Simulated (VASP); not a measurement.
# CsI (Pm-3m) in VASP: vibrations by perturbation theory with PBEsol

Aim: the vibrations by perturbation theory of CsI with PBEsol.

Program: VASP 6.6.1. These are calculated values, not measurements. Logs are shortened: lines on timing, memory, paths and dates and some standing lists are left out, and cuts for length are marked.

## Step 1: The cell of the first run

It takes space group Pm-3m (No. 221, cubic). The conventional cell has a = 4.567 Å, b = 4.567 Å, c = 4.567 Å, α = 90.00°, β = 90.00°, γ = 90.00°. Cs (site symmetry m-3m) has 8 I at 3.95 Å and 6 Cs at 4.57 Å within 5.2 Å. Within 5.2 Å of I (site symmetry m-3m) lie 8 Cs at 3.95 Å and 6 I at 4.57 Å.

## Step 2: Vibrations by perturbation theory, PBEsol

Contents of INCAR:

```
PREC = Accurate
ENCUT = 520
EDIFF = 1E-8
ISMEAR = 0
SIGMA = 0.01
LREAL = F
LASPH = T
NELM = 80
ALGO = Normal
ISIF = 2
LWAVE = F
LCHARG = T
GGA = PS
NBANDS = 15
IBRION = 8
NSW = 1
LEPSILON = T
```

Contents of KPOINTS:

```
regular mesh
0
Gamma
  6 6 6
```

Contents of POSCAR:

```
CsI
1.0
    4.5667000000      0.0000000000      0.0000000000
    0.0000000000      4.5667000000      0.0000000000
    0.0000000000      0.0000000000      4.5667000000
Cs I
1 1
Direct
    0.0000000000      0.0000000000      0.0000000000
    0.5000000000      0.5000000000      0.5000000000
```

Potentials or basis: VASP PAW PBE potentials, release 64 (Cs_sv, I).

The run is started by

```
$ cat potpaw_PBE.64/Cs_sv/POTCAR potpaw_PBE.64/I/POTCAR > POTCAR
$ mpirun -np 1 vasp_std > vasp.out
```

OUTCAR:

```text
PREC = Accurate
   ENCUT = 520
   EDIFF = 1E-8
   ISMEAR = 0
   LREAL = F
   LASPH = T
   NELM = 80
   ISIF = 2
   GGA = PS
   IBRION = 8
   NSW = 1
   LEPSILON = T

 ion  position               nearest neighbor table
   1  0.000  0.000  0.000-
   2  0.500  0.500  0.500-

  LATTYP: Found a simple cubic cell.
 ALAT       =     4.5667000000

  Lattice vectors:

 A1 = (   4.5667000000,   0.0000000000,   0.0000000000)
 A2 = (   0.0000000000,   4.5667000000,   0.0000000000)
 A3 = (   0.0000000000,   0.0000000000,   4.5667000000)

Analysis of symmetry for initial positions (statically):
=====================================================================
 Subroutine PRICEL returns:
 Original cell was already a primitive cell.

 Routine SETGRP: Setting up the symmetry group for a
 simple cubic supercell.

 Subroutine GETGRP returns: Found 48 space group operations
 (whereof 48 operations were pure point group operations)
 out of a pool of 48 trial point group operations.

The static configuration has the point symmetry O_h .

Analysis of symmetry for dynamics (positions and initial velocities):
=====================================================================
 Subroutine PRICEL returns:
 Original cell was already a primitive cell.

 Routine SETGRP: Setting up the symmetry group for a
 simple cubic supercell.

 Subroutine GETGRP returns: Found 48 space group operations
 (whereof 48 operations were pure point group operations)
 out of a pool of 48 trial point group operations.

The dynamic configuration has the point symmetry O_h .

 Subroutine INISYM returns: Found 48 space group operations
 (whereof 48 operations are pure point group operations),
 and found     1 'primitive' translations

----------------------------------------------------------------------------------------

                                     Primitive cell

  volume of cell :      95.2374

  direct lattice vectors                    reciprocal lattice vectors
     4.566700000  0.000000000  0.000000000     0.218976504  0.000000000  0.000000000
     0.000000000  4.566700000  0.000000000     0.000000000  0.218976504  0.000000000
     0.000000000  0.000000000  4.566700000     0.000000000  0.000000000  0.218976504

  length of vectors
     4.566700000  4.566700000  4.566700000     0.218976504  0.218976504  0.218976504

  position of ions in fractional coordinates (direct lattice)
     0.000000000  0.000000000  0.000000000
     0.500000000  0.500000000  0.500000000

  ion indices of the primitive-cell ions
   primitive index   ion index
                 1           1
                 2           2

----------------------------------------------------------------------------------------

 KPOINTS: regular mesh
[... 504 lines left out ...]
 ------------------------------------------------------
           3.786356     0.000000     0.000000
          -0.000000     3.786356     0.000000
           0.000000     0.000000     3.786356
 ------------------------------------------------------

 Free energy of the ion-electron system (eV)
  ---------------------------------------------------
  ---------------------------------------------------
  free energy    TOTEN  =        -0.71982006 eV

  energy without entropy =       -0.71982006

------------------------ aborting loop because EDIFF is reached ----------------------------------------

--------------------------------------- Ionic step        2  -------------------------------------------

------------------------ aborting loop because EDIFF is reached ----------------------------------------

--------------------------------------- Ionic step        3  -------------------------------------------

------------------------ aborting loop because EDIFF is reached ----------------------------------------

 PIEZOELECTRIC TENSOR FIELD DIRECTION 3  (e Angst)
 -----------------------------------------------------------------------------
    -0.00024  0.00000 -0.00000           (  0.00001  0.00000  0.00000)
     0.00000 -0.00024  0.00000           (  0.00000  0.00001  0.00000)
     0.00000 -0.00000 -0.00306           (  0.00000  0.00000  0.00004)

 PIEZOELECTRIC TENSOR FIELD DIRECTION 3  (C/m^2)
 -----------------------------------------------------------------------------
    -0.00004  0.00000 -0.00000
     0.00000 -0.00004  0.00000
     0.00000 -0.00000 -0.00052

--------------------------------------- Ionic step        4  -------------------------------------------

------------------------ aborting loop because EDIFF is reached ----------------------------------------

[... ionic steps 5 to 6 ...]

--------------------------------------- Ionic step        7  -------------------------------------------

 Free energy of the ion-electron system (eV)
  ---------------------------------------------------
  ---------------------------------------------------
  free energy    TOTEN  =        -0.08694798 eV

  energy without entropy =       -0.08694798

------------------------ aborting loop because EDIFF is reached ----------------------------------------

 INTERNAL STRAIN TENSOR  FOR ION    2  DIRECTION 1   (eV/Angst):
 -----------------------------------------------------------------------------
     0.01300 -0.00000 -0.00000
    -0.00000  0.00257  0.00000
     0.00000  0.00000  0.00257

 MACROSCOPIC STATIC DIELECTRIC TENSOR (including local field effects in DFT)
 ------------------------------------------------------
           3.406331     0.000000    -0.000000
           0.000000     3.406331     0.000000
          -0.000000    -0.000000     3.406331
 ------------------------------------------------------

 PIEZOELECTRIC TENSOR (including local field effects)  for field in x, y, z        (e  Angst)
          XX          YY          ZZ          XY          YZ          ZX
  --------------------------------------------------------------------------------
  x     0.00000     0.00000     0.00000     0.00000     0.00000     0.00000
  y     0.00000     0.00000     0.00000     0.00000     0.00000     0.00000
  z     0.00000     0.00000     0.00000     0.00000     0.00000     0.00000

 PIEZOELECTRIC TENSOR (including local field effects)  for field in x, y, z        (C/m^2)
          XX          YY          ZZ          XY          YZ          ZX
  --------------------------------------------------------------------------------
  x     0.00000     0.00000     0.00000     0.00000     0.00000     0.00000
  y     0.00000     0.00000     0.00000     0.00000     0.00000     0.00000
  z     0.00000     0.00000     0.00000     0.00000     0.00000     0.00000

 BORN EFFECTIVE CHARGES (including local field effects) (in |e|, cummulative output)
 ---------------------------------------------------------------------------------
 ion    1
    1     1.32332    -0.00000     0.00000
    2     0.00000     1.32332    -0.00000
    3    -0.00000    -0.00000     1.32332
 ion    2
    1    -1.32332     0.00000    -0.00000
    2    -0.00000    -1.32332     0.00000
    3     0.00000     0.00000    -1.32332

 INTERNAL STRAIN TENSOR FOR ION    2 for displacements in x,y,z  (eV/Angst):
          X           Y           Z          XY          YZ          ZX
  --------------------------------------------------------------------------------
  x     0.00000     0.00000     0.00000     0.00000     0.00000     0.00000
  y     0.00000     0.00000     0.00000     0.00000     0.00000     0.00000
  z     0.00000     0.00000     0.00000     0.00000     0.00000     0.00000

 SECOND DERIVATIVES (NOT SYMMETRIZED)
 ------------------------------------
               1X          1Y          1Z          2X          2Y          2Z
  1X    -0.656460   -0.000000    0.000000    0.656460    0.000000   -0.000000
  1Y     0.000000   -0.656460   -0.000000   -0.000000    0.656460    0.000000
  1Z     0.000000    0.000000   -0.656460   -0.000000   -0.000000    0.656460
  2X     0.649136    0.000000    0.000000   -0.649136   -0.000000    0.000000
  2Y     0.000000    0.649136    0.000000   -0.000000   -0.649136   -0.000000
  2Z     0.000000    0.000000    0.649136   -0.000000   -0.000000   -0.649136

 Eigenvectors and eigenvalues of the dynamical matrix
 ----------------------------------------------------

   1 f  =    1.567604 THz     9.849547 2PiTHz   52.289643 cm-1     6.483087 meV
             X         Y         Z           dx          dy          dz
      0.000000  0.000000  0.000000     0.700903   -0.000000   -0.000000
      2.283350  2.283350  2.283350    -0.713257    0.000000    0.000000
[... 21 lines left out ...]
   6 f/i=    0.004396 THz     0.027624 2PiTHz    0.146649 cm-1     0.018182 meV
             X         Y         Z           dx          dy          dz
      0.000000  0.000000  0.000000    -0.000000   -0.000000   -0.713257
      2.283350  2.283350  2.283350     0.000000    0.000000   -0.700903

--------------------------------------------------------------------------------------------------------

 MACROSCOPIC STATIC DIELECTRIC TENSOR IONIC CONTRIBUTION
 ------------------------------------------------------
           5.096848    -0.000000    -0.000000
          -0.000000     5.096848    -0.000000
          -0.000000    -0.000000     5.096848
 ------------------------------------------------------

 ELASTIC MODULI CONTR FROM IONIC RELAXATION (kBar)
 Direction    XX          YY          ZZ          XY          YZ          ZX
 --------------------------------------------------------------------------------
 XX           0.0000      0.0000      0.0000      0.0000      0.0000      0.0000
 YY           0.0000      0.0000      0.0000      0.0000      0.0000      0.0000
 ZZ           0.0000      0.0000      0.0000      0.0000      0.0000      0.0000
 XY           0.0000      0.0000      0.0000      0.0000      0.0000      0.0000
 YZ           0.0000      0.0000      0.0000      0.0000      0.0000      0.0000
 ZX           0.0000      0.0000      0.0000      0.0000      0.0000      0.0000
 --------------------------------------------------------------------------------

 PIEZOELECTRIC TENSOR IONIC CONTR  for field in x, y, z        (C/m^2)
          XX          YY          ZZ          XY          YZ          ZX
  --------------------------------------------------------------------------------
  x     0.00000     0.00000     0.00000     0.00000     0.00000     0.00000
  y     0.00000     0.00000     0.00000     0.00000     0.00000     0.00000
  z     0.00000     0.00000     0.00000     0.00000     0.00000     0.00000
```

Run time: 4 min. Hardware: 1 thread of Intel Xeon Platinum 8559C (Emerald Rapids), shared host; peak memory 0.34 GiB.

What came out:

- Electronic dielectric tensor (diagonal): 3.41
- Born charges (mean of the diagonal): Cs +1.32; I -1.32 e
- Highest phonon frequency at Γ, LO-TO splitting left out: 52 cm⁻¹

Phonon frequencies in cm⁻¹ (negative: imaginary):
| q point | frequencies |
| --- | --- |
| (0.000, 0.000, 0.000) | 0 0 0 52 52 52 |

Electronic dielectric tensor:
```
3.41 0.00 0.00
0.00 3.41 0.00
0.00 0.00 3.41
```

Born effective charge tensors (e):
atom 1, Cs
```
1.32 0.00 0.00
0.00 1.32 0.00
0.00 0.00 1.32
```
atom 2, I
```
-1.32  0.00  0.00
 0.00 -1.32  0.00
 0.00  0.00 -1.32
```

Caveat: spin-orbit coupling is left out, which moves the levels of the heavy elements.
